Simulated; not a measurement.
## ScPd: moving Pd off its site

ScPd, Pm-3m, a = 3.283 Å (as given, not relaxed at this level: 1.2 GPa). The structure is a COD entry; whether it is the stable form wasn't checked. The program: r2SCAN, PAW, 500 eV, Γ-centred 14×14×14 mesh on 2 atoms, Gaussian smearing 0.15 eV; no spin polarisation.

```xyz
2
Lattice="3.2830 0.0000 0.0000 0.0000 3.2830 0.0000 0.0000 0.0000 3.2830" Properties=species:S:1:pos:R:3 pbc="T T T"
Sc    1.6415    1.6415    1.6415
Pd    0.0000    0.0000    0.0000
```

Atom 2 (Pd) moves by x along the unit vector (-0.577, -0.577, -0.577), with its periodic images; all else is held. y is the free energy of the cell over the start, F the force along the path summed over the moved atoms. Symmetry makes y even in x.

| x (Å) | y (meV) | F (eV/Å) |
| --- | --- | --- |
| -0.3000 | ? | ? |
| -0.1500 | 36.7 | 0.50 |
| 0.0000 | 0.0 | 0.00 |
| 0.0375 | 2.2 | -0.12 |
| 0.0750 | 9.0 | -0.24 |
| 0.1125 | 20.5 | -0.37 |
| 0.1875 | 58.1 | -0.64 |
| 0.2250 | 84.9 | -0.79 |
| 0.2625 | 117.7 | -0.96 |

Problem. Fit y = c2 x² + c4 x⁴ to the energies of the other rows, give the force constant, and predict energy and force of the missing row.

Solution. Least squares on the rows shown. y = 1594.4 x² + 1647.0 x⁴. The force constant is 2 c2 = 3.19 eV/Å² (for all images moving together, not for a lone atom). With two atoms in a cubic cell this is the optical mode at Γ (in a metal it hangs on mesh and smearing): ω = 521.5 √(2 c2/μ) = 166 cm⁻¹ for μ = 31.60 u. The force −dy/dx at the missing row is 1.13 eV/Å (computed 1.14). At x = -0.3000 the fit asked for gives 156.8 meV. The run gave 156.9 meV, so the fit is 0.1 meV too low, a small miss on the scale of the series.

Run times: 9 of the runs behind this (r2SCAN single point; inputs of 2 atoms) took 8.9 to 35 s of wall time each (median 34 s), on one thread of Arm Neoverse V1. Launch command: `dft run input.yaml --threads 1 --pin off --max-ram 2560MiB --backend cpu --events-out ev --progress --plain --runs-dir out`. The hosts were shared, so the times are rough. The program was a development build.
